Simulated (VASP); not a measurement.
Input of a VASP 6.6.1 run:

File INCAR:

```
SYSTEM = CsI
PREC     = Accurate       ! precision mode
ENCUT    = 520            ! plane-wave cutoff, eV
EDIFF    = 1E-7           ! SCF threshold, eV
ISMEAR   = 0              ! smearing method
SIGMA    = 0.1            ! smearing width, eV
LREAL    = .FALSE.        ! projectors in reciprocal space
LASPH    = .TRUE.         ! aspherical terms in the spheres
NELM     = 60             ! most SCF steps
ALGO     = Normal         ! electronic algorithm
ISIF     = 2              ! what is computed and relaxed
LWAVE    = .FALSE.        ! write WAVECAR
LCHARG   = .FALSE.        ! write CHGCAR
GGA      = PS             ! functional
NBANDS   = 15             ! bands
```

The input KPOINTS:

```
Automatic mesh
0
G
  4 4 4
  0 0 0
```

Contents of POSCAR:

```
CsI
1.0
    0.0000000000      3.9050812520      3.9050812520
    3.9050812520      0.0000000000      3.9050812520
    3.9050812520      3.9050812520      0.0000000000
Cs I
1 1
Direct
    0.0000000000      0.0000000000      0.0000000000
    0.5000000000      0.5000000000      0.5000000000
```

Potentials or basis: VASP PAW PBE potentials, release 64 (Cs_sv, I).

Launch:

```sh
$ cat potpaw_PBE.64/Cs_sv/POTCAR potpaw_PBE.64/I/POTCAR > POTCAR
$ mpirun -np 1 vasp_std > vasp.out
```

Q: Predict the band gap on the k mesh.

A: 3.78 eV, direct.

Q: Predict the pressure.

A: -0.5 GPa.

Caveat: the PAW data sets were made with another functional, which shifts forces and pressure a little; spin-orbit coupling is left out, which moves the levels of the heavy elements. PBEsol gaps usually lie below the measured ones, often by a third to a half.

The PBEsol single point behind this (2 atoms in its input) took 16 s of wall time on one MPI rank of Intel Xeon Platinum 8488C (Sapphire Rapids). The host was shared with other jobs, which can slow a run.
